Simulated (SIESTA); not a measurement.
NbB2:

```xyz
3
Lattice="3.0860 0.0000 0.0000 -1.5430 2.6726 0.0000 0.0000 0.0000 3.3060" Properties=species:S:1:pos:R:3 pbc="T T T"
Nb    0.0000    0.0000    0.0000
B     1.5430    0.8909    1.6530
B     0.0000    1.7817    1.6530
```

```yaml
Program: SIESTA 5.4.2
Task: single point
Functional: PBEsol
Potentials_or_basis: PseudoDojo 0.4 standard (PBEsol files)
Basis: DZP (energy shift 0.003 Ry; two zetas on semicore shells)
Grid_cutoff: 800 Ry
Energy_shift: 0.003 Ry
k_mesh: 10 × 10 × 8
Occupations: fermi-dirac, width 0.05 eV
Spin: no spin polarisation
```

On this cell: pressure 2.8 GPa; largest force under 0.003 eV/Å; band gap on the k mesh none (metal or under the smearing width).

The same run follows on a disturbed copy (atoms moved at random, drawn with an rms of 0.05 Å):

```
CELL_PARAMETERS angstrom
3.08600 0.00000 0.00000
-1.54300 2.67255 0.00000
0.00000 0.00000 3.30600
ATOMIC_POSITIONS crystal
Nb 0.99811 0.99417 0.01043
B 0.66036 0.33009 0.49481
B 0.34040 0.65553 0.51806
```

Task: What does the disturbed cell give?

Result: The energy (extrapolated to zero smearing) moves by +14.2 meV/atom; pressure 3.3 GPa; largest force 0.983 eV/Å; band gap on the k mesh none (metal or under the smearing width).

Forces in eV/Å, atoms in the order of the input:
```
Nb   0.108 -0.041 -0.218
B    0.739 -0.326  0.554
B   -0.847  0.368 -0.337
```

Stress tensor (GPa, compression positive):
```
 5.43 -0.62  0.11
-0.62  4.81 -0.04
 0.11 -0.04 -0.43
```

Caveats: the basis of atomic orbitals isn't converged, which shifts pressures, moduli and gaps.

Of two timed runs behind this (PBEsol single point; inputs of 3 atoms), the shorter needed 2.3 min of wall time and the longer 2.6 min, on one thread of AMD EPYC 9R45 (Zen 5). Launch command of the longer: `siesta NbB2.fdf > NbB2.out 2>&1`. The hosts were shared with other jobs.
